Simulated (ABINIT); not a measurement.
Crystal: SnP.

```xyz
2
Lattice="-1.9203 1.9203 3.0350 1.9203 -1.9203 3.0350 1.9203 1.9203 -3.0350" Properties=species:S:1:pos:R:3 pbc="T T T"
Sn    0.0000    0.0000    0.0037
P     0.0000    0.0000    3.4684
```

The cell comes from a database or a generator and needn't be the stable form of this composition.

* Program: ABINIT 10.8.3 (patched build)
* Task: single point
* Functional: PBE
* Potentials or basis: JTH PAW PBE v2.0
* Cutoff: 599 eV
* k mesh: 10 × 10 × 10
* Occupations: fermi-dirac, width 0.05 eV
* Spin: no spin polarisation

On this cell: pressure 1.5 GPa; largest force 0.128 eV/Å; band gap on the k mesh none (metal or under the smearing width).

The same run follows on a disturbed copy (atoms moved at random, drawn with an rms of 0.05 Å):

```
CELL_PARAMETERS angstrom
-1.92034 1.92034 3.03504
1.92034 -1.92034 3.03504
1.92034 1.92034 -3.03504
ATOMIC_POSITIONS crystal
Sn 0.98852 0.01258 0.00128
P 0.57752 0.56686 0.99011
```

What changes?

The energy (extrapolated to zero smearing) moves by +13.4 meV/atom; pressure 2.2 GPa; largest force 0.508 eV/Å; band gap on the k mesh none (metal or under the smearing width).

Forces in eV/Å, atoms in the order of the input:
```
Sn  -0.313  0.168  0.363
P    0.313 -0.168 -0.363
```

Stress tensor (GPa, compression positive):
```
 1.74 -0.54 -0.24
-0.54  1.76  0.11
-0.24  0.11  3.05
```

Of two timed runs behind this (PBE single point; inputs of 2 atoms), the shorter took 76 s of wall time and the longer 5.7 min, on one thread of Arm Neoverse V1. Launch command: `abinit run.abi > log 2>&1`. The hosts were shared with other jobs.
